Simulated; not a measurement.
**Two states of GdGa2**

```
Gd Ga
1.0
     2.11896    3.67016    0.00000
    -2.11896    3.67016    4.15162
     4.23792    0.00000    4.15162
Gd Ga
2 4
Direct
  0.00000 0.00000 0.00000
  0.50000 0.50000 0.50000
  0.25000 0.41670 0.08330
  0.75000 0.91670 0.58330
  0.24995 0.08335 0.41665
  0.74995 0.58335 0.91665
```

Single point with PBE, with U_eff = 4.56 eV on Gd f (all-electron-ortho-atomic projectors). Cutoff 420 eV, PAW datasets, 5×5×5 Γ-centred k mesh, fermi-dirac filling (width 0.1 eV).

State A: Gd1 up, Gd2 up (collinear spin). State B: Gd1 down, Gd2 up (collinear spin).

Problem. Which state is lower, and how do they differ?

Solution. State B is lower by 4.0 meV an atom at zero smearing; in free energy at this smearing B lies -3.2 meV an atom from A. So small a gap isn't resolved on this mesh where a state is a metal.

```
state  free energy (meV/atom)  largest moment in a small sphere (μB)  net moment (μB/cell)  gap on mesh (eV)  pressure (GPa)  largest force (eV/Å)
    A                     3.2                                   7.11                 14.33             metal             0.3                  0.01
    B                     0.0                                   7.14                  0.00             metal             0.3                  0.00
```

Origin: a database entry at a rescaled volume. Caveats: the k mesh is coarse if the cell is a metal.

Of two timed runs behind this (inputs of 6 atoms), the shorter took 3.5 min of wall time and the longer 5.4 min, on one thread (processor not recorded). The program was a development build.
